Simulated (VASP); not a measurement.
Set up this calculation in VASP 6.6.1, as the native input.

```yaml
Task: single point
Functional: PBEsol
Potentials_or_basis: VASP PAW PBE potentials, release 64 (Rh_pv, Pb_d)
Cutoff: 520 eV
k_mesh: 9 × 9 × 8
Occupations: gaussian, width 0.1 eV
Spin: no spin polarisation
Dipole_correction: no
Further_INCAR_settings: ALGO = Fast; EDIFF = 1e-07; NBANDS = 52
```

The structure of RhPb lies in POSCAR:

```
RhPb
1.0
    5.6633671793      0.0000000000      0.0000000000
   -2.8316835897      4.9046198482      0.0000000000
    0.0000000000      0.0000000000      4.4403980612
Rh Pb
3 3
Direct
    0.5000000000      0.0000000000      0.0000000000
    0.5000000000      0.5000000000      0.0000000000
    0.0000000000      0.5000000000      0.0000000000
    0.3333333333      0.6666666667      0.5000000000
    0.6666666667      0.3333333333      0.5000000000
    0.0000000000      0.0000000000      0.0000000000
```

These files were run (other wordings do the same):

INCAR

```
SYSTEM = RhPb
ALGO = Fast
EDIFF = 1E-7
ENCUT = 520
GGA = PS
ISIF = 2
ISMEAR = 0
LASPH = .TRUE.
LCHARG = .FALSE.
LREAL = .FALSE.
LWAVE = .FALSE.
NBANDS = 52
NELM = 100
PREC = Accurate
SIGMA = 0.1
```

KPOINTS

```
k-points
0
G
  9 9 8
  0 0 0
```

Potentials or basis: VASP PAW PBE potentials, release 64 (Rh_pv, Pb_d).

Command:

```console
$ cat potpaw_PBE.64/Rh_pv/POTCAR potpaw_PBE.64/Pb_d/POTCAR > POTCAR
$ mpirun -np 1 vasp_std > vasp.out
```

Results of the run:

```yaml
Pressure: 0.0 GPa
Band_gap_on_the_k_mesh: none (metal or under the smearing width)
```

Caveat: the PAW data sets were made with another functional, which shifts forces and pressure a little.

It took 8 min on 1 thread of Intel(R) Xeon(R) Platinum 8488C (Sapphire Rapids), with other jobs on the host, peak memory 0.44 GiB.
